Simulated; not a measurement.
Crystal: SrFeO3.

```xyz
5
Lattice="3.8288 0.0000 0.0000 0.0000 3.8288 0.0000 0.0000 0.0000 3.8288" Properties=species:S:1:pos:R:3 pbc="T T T"
Sr    0.0000    0.0000    0.0000
Fe    1.9144    1.9144    1.9144
O     1.9144    1.9144    0.0000
O     1.9144    0.0000    1.9144
O     0.0000    1.9144    1.9144
```

The cell is a database's computed one.

Program: an electronic-structure code. Alike in all runs: task band structure; potentials or basis all-electron LAPW, scalar-relativistic; spin collinear, ferromagnetic start; cell as given; k mesh 7 × 7 × 7; cutoff (eV) 416; smearing fermi-dirac 0.05 eV; basis error allowed 0.002 eV/atom.

Order these runs on this cell by their pressure, lowest first.
A. level PBEsol
B. level LDA
C. level r2SCAN

B (-12.7 GPa), A (-6.2 GPa), C (-0.2 GPa).

Caveats: a cell with one magnetic atom can't hold antiferromagnetic order, which such compounds often take.

Wall-clock times with 5 atoms in the input: LDA band structure, 21 s; PBEsol band structure, 23 s; r2SCAN band structure, 32 s. They ran on 4 threads of Arm Neoverse V2. This isn't a like-for-like benchmark. The hosts were shared, so the times are rough. The program was a development build.
